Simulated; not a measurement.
Theory: DFT PBE, scalar-relativistic, plane waves, PAW. All cells share a 420 eV cutoff and Γ-centred k meshes spaced at most about 0.3 Å⁻¹ (about 0.25 or finer for metals, 2π included). Spin is collinear in cells that carry moments; the others ran without spin or lost their moments.

All energies are static (0 K, no zero-point motion).

Two forms of FeGe were relaxed alike.

A. (no moments)

```cif
data_structure
_symmetry_space_group_name_H-M 'Pm-3m'
_symmetry_Int_Tables_number 221
_cell_length_a 2.8935
_cell_length_b 2.8935
_cell_length_c 2.8935
_cell_angle_alpha 90.000
_cell_angle_beta 90.000
_cell_angle_gamma 90.000
_cell_volume 24.23
loop_
_atom_site_label
_atom_site_type_symbol
_atom_site_symmetry_multiplicity
_atom_site_Wyckoff_symbol
_atom_site_fract_x
_atom_site_fract_y
_atom_site_fract_z
_atom_site_occupancy
Fe1 Fe 1 b 0.50000 0.50000 0.50000 1
Ge1 Ge 1 a 0.00000 0.00000 0.00000 1
```

B. (parallel moments up to 1.5 μB)

```cif
data_structure
_symmetry_space_group_name_H-M 'C2/m'
_symmetry_Int_Tables_number 12
_cell_length_a 11.8877
_cell_length_b 3.9213
_cell_length_c 4.8860
_cell_angle_alpha 90.000
_cell_angle_beta 104.050
_cell_angle_gamma 90.000
_cell_volume 220.95
loop_
_atom_site_label
_atom_site_type_symbol
_atom_site_symmetry_multiplicity
_atom_site_Wyckoff_symbol
_atom_site_fract_x
_atom_site_fract_y
_atom_site_fract_z
_atom_site_occupancy
Ge1 Ge 4 i 0.18406 0.00000 0.84419 1
Ge2 Ge 4 i 0.43006 0.00000 0.69971 1
Fe1 Fe 2 a 0.00000 0.00000 0.00000 1
Fe2 Fe 2 c 0.00000 0.00000 0.50000 1
Fe3 Fe 4 i 0.29508 0.50000 0.63914 1
```

Task: Which is lower in energy, and by how much?

Result: B is lower, by 117 meV/atom. A has the caesium chloride type, space group Pm-3m (No. 221), 12.1 Å³/atom and no gap on its mesh; B has space group C2/m (No. 12), 13.8 Å³/atom and no gap. Counting Ge atoms around Fe (those within 1.25 times the shortest such distance or 1.15 times the sum of covalent radii, 1.27 where that leaves under three; a slash parts the counts of unlike sites), A has Fe 8 and B has Fe 6/7. Their magnetic states differ too, which can make part of the margin. The lower one is the more open, so pressure narrows the difference. Origin: A, invented; B, reached from a Materials Project cell. The lowest form computed isn't among them: it has the CoSn type, space group P6/mmm (No. 191), 14.4 Å³/atom, is reached from a Materials Project cell and lies 23 meV/atom below the best shown.

The magnetic state reached may not be the lowest. Cells relaxed within their symmetry can be saddle points. Some candidate types were left out of the draw beforehand, so a known form may be missing.
